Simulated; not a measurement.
## AgI: equation of state with PBE

Crystal: AgI.

```
I Ag
1.0
     3.85500    0.00000    0.00000
     0.00000    3.85500    0.00000
     0.00000    0.00000    3.85500
I Ag
1 1
Direct
  0.50000 0.50000 0.50000
  0.00000 0.00000 0.00000
```

Measurements of this composition are mostly on another form, of space group No. 229.

```
Program             : unnamed code
Task                : equation of state
Functional          : PBE
Potentials or basis : built-in PAW
Cutoff              : 420 eV
Density cutoff      : 1680 eV
k mesh              : 7 × 7 × 7
Occupations         : fermi-dirac, width 0.05 eV
Spin                : no spin polarisation
```

| Quantity | Value |
| --- | --- |
| Equilibrium volume | 28.62 Å³/atom |
| Bulk modulus | 33 GPa |
| Pressure derivative of the bulk modulus | 5.4 |

Energy against volume, from the lowest point:
```
volume (Å³/atom)  energy (meV/atom)
          26.926              11.67
          27.499               4.90
          28.072               1.12
          28.645               0.00
          29.218               1.19
          29.790               4.42
          30.363               9.46
```

All runs of the series together: 7.6 s on 2 threads of Intel(R) Xeon(R) Platinum 8488C (Sapphire Rapids), with other jobs on the host.

The run has no spin-orbit coupling, so splittings on I are missing.
